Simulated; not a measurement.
# ZrS3: how settings move the results

One table from this session's results is given with a row withheld; the runs are named, their logs left out.

Method: DFT PBE, scalar-relativistic, plane waves, PAW.

**The structure to begin with**

Symmetry: P2_1/m, No. 11, monoclinic system. The conventional cell has a = 5.178 Å, b = 3.652 Å, c = 9.198 Å, α = 90.00°, β = 97.42°, γ = 90.00°. Zr (site symmetry m) has 8 S at 2.61 to 2.74 Å as nearest neighbours. Around S (site symmetry m) lie 1 S at 2.06 Å and 2 Zr at 2.62 Å. S (site symmetry m) has 4 Zr at 2.61 to 2.74 Å as nearest neighbours.

Coordinates:

```xyz
8
Lattice="5.1785 0.0000 0.0000 0.0000 3.6516 0.0000 -1.1882 0.0000 9.1208" Properties=species:S:1:pos:R:3 pbc="T T T"
Zr    0.7002    2.7387    5.9448
Zr    3.2901    0.9129    3.1760
S     4.3184    2.7387    1.6044
S    -0.3281    0.9129    7.5164
S     0.7004    0.9129    4.0789
S     3.2899    2.7387    5.0419
S     1.7315    0.9129    7.5138
S     2.2588    2.7387    1.6070
```

Source of the structure: the Materials Project (structure only). It is taken as it stands there.

**The base run, which the others are set against**

input.yaml reads:

```yaml
crystal:
  lattice:
    - [5.1784842734, 0.0, 0.0]
    - [0.0, 3.65162466, 0.0]
    - [-1.1882176588, 0.0, 9.120816197]
  atoms:
    - { symbol: Zr, position: [0.28475845, 0.75, 0.65178673] }
    - { symbol: Zr, position: [0.71524155, 0.25, 0.34821327] }
    - { symbol: S, position: [0.87426438, 0.75, 0.17590559] }
    - { symbol: S, position: [0.12573562, 0.25, 0.82409441] }
    - { symbol: S, position: [0.23786358, 0.25, 0.44720625] }
    - { symbol: S, position: [0.76213642, 0.75, 0.55279375] }
    - { symbol: S, position: [0.52338434, 0.25, 0.82381262] }
    - { symbol: S, position: [0.47661566, 0.75, 0.17618738] }
basis:
  ecutwfc: 420
kpoints:
  mp_grid: { grid: [6, 8, 4] }
hamiltonian:
  xc: pbe
scf:
  occupations: { method: gaussian, width: 0.02 }
output:
  forces: true
  stress: true
  eigenvalues: true
  populations: true
```

Its results, from an earlier run: -1723.7337 eV/atom at zero smearing, pressure 0.97 GPa, largest force 0.367 eV/Å, gap on the mesh 1.15 eV, in 7 SCF cycles and 17 s.

The first run:

input.yaml reads:

```yaml
crystal:
  lattice:
    - [5.1784842734, 0.0, 0.0]
    - [0.0, 3.65162466, 0.0]
    - [-1.1882176588, 0.0, 9.120816197]
  atoms:
    - { symbol: Zr, position: [0.28475845, 0.75, 0.65178673] }
    - { symbol: Zr, position: [0.71524155, 0.25, 0.34821327] }
    - { symbol: S, position: [0.87426438, 0.75, 0.17590559] }
    - { symbol: S, position: [0.12573562, 0.25, 0.82409441] }
    - { symbol: S, position: [0.23786358, 0.25, 0.44720625] }
    - { symbol: S, position: [0.76213642, 0.75, 0.55279375] }
    - { symbol: S, position: [0.52338434, 0.25, 0.82381262] }
    - { symbol: S, position: [0.47661566, 0.75, 0.17618738] }
basis:
  ecutwfc: 420
kpoints:
  mp_grid: { grid: [1, 1, 1] }
hamiltonian:
  xc: pbe
scf:
  occupations: { method: gaussian, width: 0.02 }
output:
  forces: true
  stress: true
  eigenvalues: true
```

On the command line:

```console
$ dft run input.yaml --threads 2 --pin off --max-ram 5120MiB --backend cpu --events-out ev --progress --plain --runs-dir out
```

Among the steps run: K-point mesh set to 1×1×1; K-point mesh: 2×2×1; K-point mesh set to 2×4×1; K-point mesh set to 4×4×2; K-point mesh: 4×6×2; K-point mesh set to 4×6×4; K-point mesh set to 8×10×4; K-point mesh set to 8×12×6.

One of the session's tables, all rows but one given; the rest of the session is left out.

```
  mesh  ΔE (meV/atom)  pressure (GPa)  largest change of a force component (eV/Å)  gap on the mesh (eV)
 1×1×1            964            9.28                                       2.390                 1.113
 2×2×1            119            2.35                                       0.491                 1.193
 2×4×1           25.7            1.28                                       0.361                 1.232
 4×4×2              ?               ?                                           ?                     ?
 4×6×2           0.87            0.99                                       0.010                 1.145
 4×6×4           0.85            0.99                                       0.010                 1.145
 6×8×4           0.07            0.97                                       0.001                 1.151
8×10×4           0.01            0.97                                       0.000                 1.147
8×12×6           0.00            0.97                                       0.000                 1.147
```

Estimate the missing values for 4×4×2.

The run gave: ΔE (meV/atom): 4.35; pressure (GPa): 1.06; largest change of a force component (eV/Å): 0.012; gap on the mesh (eV): 1.140. In the column «ΔE (meV/atom)» it lies between 4×6×2 (0.87) and 2×4×1 (25.7).

Caveats from the session: The listed cell is far from this method's equilibrium (1.0 GPa, forces up to 0.37 eV/Å), so its values are not those of the relaxed crystal.

Timing: 9 of the runs behind this (PBE single point; inputs of 8 atoms) took 1.1 to 39 s of wall time each (median 5.7 s), on 2 threads of Intel Xeon at 2.7 GHz. The hosts were shared, so the times are rough. The program was a development build.
